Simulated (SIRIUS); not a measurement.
# ZrSe2 (P-3m1) in SIRIUS: equation of state, part 2 of 2

SIRIUS 7.12.0.

## Step 4: Single point, PBEsol, 25.27 Å³/atom (volume scaled by 0.98)

The input, sirius.json:

```json
{
  "control": {
    "processing_unit": "cpu",
    "verbosity": 2,
    "num_bands_to_print": 32,
    "print_forces": true,
    "print_stress": true
  },
  "parameters": {
    "electronic_structure_method": "pseudopotential",
    "xc_functionals": ["XC_GGA_X_PBE_SOL", "XC_GGA_C_PBE_SOL"],
    "gk_cutoff": 9.3,
    "pw_cutoff": 18.6,
    "ngridk": [8, 8, 5],
    "shiftk": [0, 0, 0],
    "smearing": "fermi_dirac",
    "smearing_width": 0.0018374661,
    "num_bands": 32,
    "num_mag_dims": 0,
    "num_dft_iter": 100,
    "energy_tol": 1e-08,
    "density_tol": 1e-06
  },
  "iterative_solver": {
    "type": "davidson",
    "min_tolerance": 1e-10
  },
  "mixer": {
    "type": "anderson",
    "beta": 0.7,
    "max_history": 8
  },
  "settings": {
    "tol_ne": 1e-10,
    "pseudo_grid_cutoff": 6.5
  },
  "unit_cell": {
    "lattice_vectors": [
      [7.129009377903, 0.0, 0.0],
      [-3.564504688857, 6.173903225018, 0.0],
      [0.0, 0.0, 11.62265035999]
    ],
    "atom_coordinate_units": "lattice",
    "atom_types": ["Zr", "Se"],
    "atom_files": {
      "Zr": "Zr.json",
      "Se": "Se.json"
    },
    "atoms": {
      "Zr": [
        [0.0, 0.0, 0.0]
      ],
      "Se": [
        [0.6666666667, 0.3333333333, 0.75],
        [0.3333333333, 0.6666666667, 0.25]
      ]
    }
  }
}
```

Started as:

```sh
upf_to_json Zr.upf
upf_to_json Se.upf
OMP_NUM_THREADS=4 sirius.scf --input=sirius.json --output=out.json --task=0
```

Results (log left out):

| Property | Result |
| --- | --- |
| Free energy | -7971.9227 eV |
| Pressure | 0.4 GPa |
| Largest force | 0.308 eV/Å |
| Band gap on the k mesh | 0.33 eV |

Caveat: an odd mesh through Γ misses points on the zone boundary, where band edges often lie; this functional lacks dispersion, which binds the layers, so the pressure and a relaxed spacing across them are unreliable.

## Step 5: Single point, PBEsol, 25.78 Å³/atom

Changes to sirius.json since step 4:

```diff
@@ -38,5 +38,5 @@
     "lattice_vectors": [
-      [7.129009377903, 0.0, 0.0],
-      [-3.564504688857, 6.173903225018, 0.0],
-      [0.0, 0.0, 11.62265035999]
+      [7.177179821329, 0.0, 0.0],
+      [-3.588589910664, 6.21562005285, 0.0],
+      [0.0, 0.0, 11.701184163683]
     ],
```

Started as:

```sh
upf_to_json Zr.upf
upf_to_json Se.upf
OMP_NUM_THREADS=4 sirius.scf --input=sirius.json --output=out.json --task=0
```

It converged, with:

```yaml
Free_energy: -7971.9190 eV
Pressure: -1.2 GPa
Largest_force: 0.085 eV/Å
Band_gap_on_the_k_mesh: 0.35 eV
```

Caveat: an odd mesh through Γ misses points on the zone boundary, where band edges often lie; this functional lacks dispersion, which binds the layers, so the pressure and a relaxed spacing across them are unreliable.

## Step 6: Single point, PBEsol, 26.30 Å³/atom (volume scaled by 1.02)

Changes to sirius.json since step 5:

```diff
@@ -38,5 +38,5 @@
     "lattice_vectors": [
-      [7.177179821329, 0.0, 0.0],
-      [-3.588589910664, 6.21562005285, 0.0],
-      [0.0, 0.0, 11.701184163683]
+      [7.224712198728, 0.0, 0.0],
+      [-3.612356099459, 6.256784299252, 0.0],
+      [0.0, 0.0, 11.778677707915]
     ],
```

Potentials or basis: PseudoDojo 0.4.1 PBEsol standard (scalar relativistic).

Started as:

```sh
upf_to_json Zr.upf
upf_to_json Se.upf
OMP_NUM_THREADS=4 sirius.scf --input=sirius.json --output=out.json --task=0
```

Results (log left out):

```
Free energy            : -7971.9005 eV
Pressure               : -2.6 GPa
Largest force          : 0.123 eV/Å
Band gap on the k mesh : 0.38 eV
```

Caveat: an odd mesh through Γ misses points on the zone boundary, where band edges often lie; this functional lacks dispersion, which binds the layers, so the pressure and a relaxed spacing across them are unreliable.

## Step 7: Single point, PBEsol, 26.82 Å³/atom (volume scaled by 1.04)

Changes to sirius.json since step 6:

```diff
@@ -38,5 +38,5 @@
     "lattice_vectors": [
-      [7.224712198728, 0.0, 0.0],
-      [-3.612356099459, 6.256784299252, 0.0],
-      [0.0, 0.0, 11.778677707915]
+      [7.27162722887, 0.0, 0.0],
+      [-3.63581361453, 6.297413907174, 0.0],
+      [0.0, 0.0, 11.855164771353]
     ],
```

Started as:

```sh
upf_to_json Zr.upf
upf_to_json Se.upf
OMP_NUM_THREADS=4 sirius.scf --input=sirius.json --output=out.json --task=0
```

Results (log left out):

```yaml
Free_energy: -7971.8687 eV
Pressure: -3.9 GPa
Largest_force: 0.315 eV/Å
Band_gap_on_the_k_mesh: 0.40 eV
```

Caveat: an odd mesh through Γ misses points on the zone boundary, where band edges often lie; this functional lacks dispersion, which binds the layers, so the pressure and a relaxed spacing across them are unreliable.

## Step 8: Single point, PBEsol, 27.33 Å³/atom (volume scaled by 1.06)

Changes to sirius.json since step 7:

```diff
@@ -38,5 +38,5 @@
     "lattice_vectors": [
-      [7.27162722887, 0.0, 0.0],
-      [-3.63581361453, 6.297413907174, 0.0],
-      [0.0, 0.0, 11.855164771353]
+      [7.317944574733, 0.0, 0.0],
+      [-3.658972287367, 6.337525905126, 0.0],
+      [0.0, 0.0, 11.930677410742]
     ],
```

Started as:

```sh
upf_to_json Zr.upf
upf_to_json Se.upf
OMP_NUM_THREADS=4 sirius.scf --input=sirius.json --output=out.json --task=0
```

The run converged. Its results:

* Free energy: -7971.8248 eV
* Pressure: -5.1 GPa
* Largest force: 0.495 eV/Å
* Band gap on the k mesh: 0.42 eV

Caveat: an odd mesh through Γ misses points on the zone boundary, where band edges often lie; this functional lacks dispersion, which binds the layers, so the pressure and a relaxed spacing across them are unreliable.

## Step 9: Equation of state, PBEsol

Potentials or basis: PseudoDojo 0.4.1 PBEsol standard (scalar relativistic).

This step only gathers the single runs of the series.

Results:

| Property | Result |
| --- | --- |
| Equilibrium volume | 25.40 Å³/atom |
| Bulk modulus at fixed shape and positions | 81 GPa |
| Pressure derivative of the bulk modulus | 4.1 |

Energy against volume, from the lowest point:
```
volume (Å³/atom)  energy (meV/atom)
          24.237              14.52
          24.753               4.23
          25.268               0.00
          25.784               1.24
          26.300               7.41
          26.815              18.02
          27.331              32.64
```

Caveat: the cell was scaled at fixed shape and fractional positions, which overstates the stiffness of a crystal with free parameters, most of all of layers and chains; this functional lacks dispersion, which binds the layers, so the pressure and a relaxed spacing across them are unreliable.
